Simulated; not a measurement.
**Property card for YSe**

Theory: DFT PBEsol, scalar-relativistic, plane waves, PAW.

Settings: cutoff 420 eV, Γ-centred mesh 12×12×12 on the computed 2-atom cell, Gaussian smearing of 0.10 eV; no spin polarisation.

The structure is relaxed at this level of theory with its symmetry kept. Whether it is the stable form of this composition wasn't checked.

Space group Fm-3m (No. 225). a = 5.689 Å, b = 5.689 Å, c = 5.689 Å, α = 90.00°, β = 90.00°, γ = 90.00°
```
atom site symmetry x y z
   Y    4a m-3m  0.0000  0.0000  0.0000
  Se    4b m-3m  0.5000  0.0000  0.0000
```

```json
{
  "Space group": "Fm-3m (No. 225)",
  "Volume per atom": "23.02 Å³",
  "Formation energy from the elements' standard states (uncorrected)": "-1.863 eV/atom",
  "Kohn–Sham band gap": "none (metal)",
  "Density of states at the Fermi level": "1.01 states/eV per cell",
  "Löwdin character within 0.5 eV of the Fermi level": "Y 4d 81 %, Se 4p 9 %, unprojected 6 %",
  "Bulk modulus": "87 GPa",
  "Its pressure derivative": "4.4",
  "Bader charges (e)": "Y (1 in the cell) 1.56, Se (1 in the cell) -1.56"
}
```

Spin polarisation was left out, and a magnetic state may lie lower.

Time and hardware: 11 of the runs behind this (inputs of 2 to 3 atoms) needed 1.7 to 22 s of wall time each (median 3.2 s), on 1 to 4 threads of Arm Neoverse V1 (where recorded). Some hosts were shared with other jobs. The program was a development build.
